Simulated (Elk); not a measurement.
## Li (Im-3m): loss function against momentum transfer

```yaml
crystal:
  lattice:
    - [-1.75465, 1.75465, 1.75465]
    - [1.75465, -1.75465, 1.75465]
    - [1.75465, 1.75465, -1.75465]
  atoms:
    - { symbol: Li, position: [0.00000, 0.00000, 0.00000] }
```

The conventional cell has a = 3.509 Å, b = 3.509 Å, c = 3.509 Å, α = 90.00°, β = 90.00°, γ = 90.00°. Around Li (atom 1) lie 8 Li at 3.04 Å.

Computed, not measured; unless marked otherwise by PBEsol, all-electron APW+lo in Elk 11.2.3 with local patches, scalar-relativistic. k mesh 10×10×10, line width of 0.109 eV, RKmax 7.5. Cell and positions are as listed in the database, not relaxed.

Random-phase approximation with local fields up to 1.8 bohr⁻¹ and an energy cutoff (emaxrf) of 31 eV, q along [100], window to 20 eV, curves smoothed by a further Gaussian of 0.3 eV.

**Question.** Where does the highest loss peak inside the window lie at each momentum transfer?

**Answer.** 

| q (Å⁻¹) | peak (eV) | height |
| --- | --- | --- |
| 0.358 | 7.58 | 2.60 |
| 0.716 | 8.39 | 3.82 |
| 1.074 | 8.78 | 2.01 |

The highest peak can change from one feature to another as q grows.

**Question.** Tabulate −Im 1/ε(q, E).

**Answer.** 

```
E (eV)  q = 0.36  q = 0.72  q = 1.07
   0.6     0.017     0.031     0.043
   1.0     0.027     0.051     0.087
   1.4     0.038     0.084     0.106
   1.8     0.044     0.111     0.108
   2.2     0.052     0.127     0.134
   2.6     0.085     0.126     0.125
   3.0     0.142     0.152     0.134
   3.4     0.156     0.177     0.184
   3.8     0.159     0.192     0.197
   4.2     0.195     0.206     0.240
   4.6     0.270     0.226     0.314
   5.0     0.349     0.264     0.303
   5.4     0.663     0.327     0.348
   5.8     1.230     0.456     0.436
   6.2     1.671     0.523     0.397
   6.6     2.100     0.510     0.434
   7.0     2.488     0.798     0.435
   7.4     2.589     1.228     0.399
   7.8     2.585     2.131     0.434
   8.2     2.232     3.585     0.888
   8.6     1.629     3.551     1.850
   9.0     1.379     2.159     1.754
   9.4     1.201     1.064     0.956
   9.8     0.906     0.789     0.657
  10.2     0.700     0.828     0.673
  10.6     0.529     0.680     0.890
  11.0     0.496     0.457     0.886
  11.4     0.462     0.435     1.107
  11.8     0.384     0.458     1.333
  12.2     0.310     0.472     1.170
  12.6     0.284     0.357     0.850
  13.0     0.288     0.261     0.635
  13.4     0.277     0.236     0.527
  13.8     0.215     0.303     0.389
  14.2     0.189     0.321     0.293
  14.6     0.187     0.261     0.256
  15.0     0.180     0.257     0.275
  15.4     0.149     0.201     0.283
  15.8     0.129     0.153     0.253
  16.2     0.114     0.136     0.199
  16.6     0.081     0.098     0.139
  17.0     0.057     0.072     0.106
  17.4     0.043     0.070     0.119
  17.8     0.038     0.072     0.134
  18.2     0.044     0.072     0.108
  18.6     0.051     0.062     0.076
  19.0     0.052     0.048     0.070
  19.4     0.046     0.050     0.066
  19.8     0.046     0.056     0.058
```

Known limits: this read-out of Elk was held against a second program or published values on a few crystals only; spectra summed at the mesh points alone; local fields cut at few waves; the k mesh is coarse, so small wiggles aren't features, and a higher peak can lie above the window.

Run times: 3 timed runs behind this took 4.2 s of wall time each, on one thread of Arm Neoverse V2. Launch command: `OMP_NUM_THREADS=1 elk`. The hosts were shared with other jobs, which can slow a run.
